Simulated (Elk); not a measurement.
# TbZn: levels along high-symmetry lines

```yaml
crystal:
  lattice:
    - [3.56257, 0.00000, 0.00000]
    - [0.00000, 3.56257, 0.00000]
    - [0.00000, 0.00000, 3.56257]
  atoms:
    - { symbol: Tb, position: [0.00000, 0.00000, 0.00000] }
    - { symbol: Zn, position: [0.50000, 0.50000, 0.50000] }
```

Atom numbers follow the list: Tb1, Zn2.

The cell is the one relaxed in the Materials Project (mp-836), not relaxed further here; entries there can be hypothetical.

Semilocal functionals without a Hubbard term describe localised f shells poorly; where the shell is localised, the real material differs.

Runs of this kind can end on a higher state of the open shell or of the magnetic order, so this needn't be the ground state of the method.

No spin–orbit coupling, which matters for the heavy atoms here.

Computed with Elk 11.2.3 with local patches, DFT, PBE, all-electron APW+lo, Dirac cores, scalar-relativistic bands.

Numerical set-up: a Γ-centred 9×9×9 k mesh, Fermi–Dirac smearing of 0.0816 eV, R·Kmax = 8 on the mean sphere radius, lmax = 10, spin-polarised from start moments Tb1 up, ending with a cell moment of 6.07 μB; no run of a second program bears this one out, and levels, gaps and moments can depend on Elk's basis and start.

Points in fractions of the reciprocal vectors of this cell: Γ (0, 0, 0), X (0, 0.5, 0), M (0.5, 0.5, 0), R (0.5, 0.5, 0.5). The path joins them by straight lines in the order Γ–X–M–Γ–R–X–R–M; legs that retrace an earlier one aren't tabulated. Energies are in eV from the Fermi level.

Q: List the spin-down levels at M between -20 and 10 eV.

A: -7.10, -7.03, -6.98 (×2), -6.76, -3.93, -0.35, -0.30, 0.11, 0.43, 0.43, 0.61, 0.63, 0.76, 0.79, 0.80, 3.77, 3.78, 7.42, 7.51, 7.62, 8.80.

Q: List the spin-down levels at X between -20 and 10 eV.

A: -7.03, -6.92 (×2), -6.90, -6.88, -3.78, -3.13, -0.08, 0.04, 0.06, 0.43, 0.55, 0.60, 0.76, 1.19, 2.00 (×2), 5.90, 7.30, 8.29.

Q: List the spin-up levels at R between -20 and 10 eV.

A: -6.98 (×3), -6.76 (×2), -4.23, -4.18, -4.15, -4.10, -3.72, -3.69, -3.66, -2.07 (×3), -0.31, 5.69 (×3), 6.45, 6.46.

Q: What is the band gap?

A: none: bands cross the Fermi level, a metal.

Time and hardware: the Elk run behind this (2 atoms in its input) took 4 min on one thread (processor not recorded).
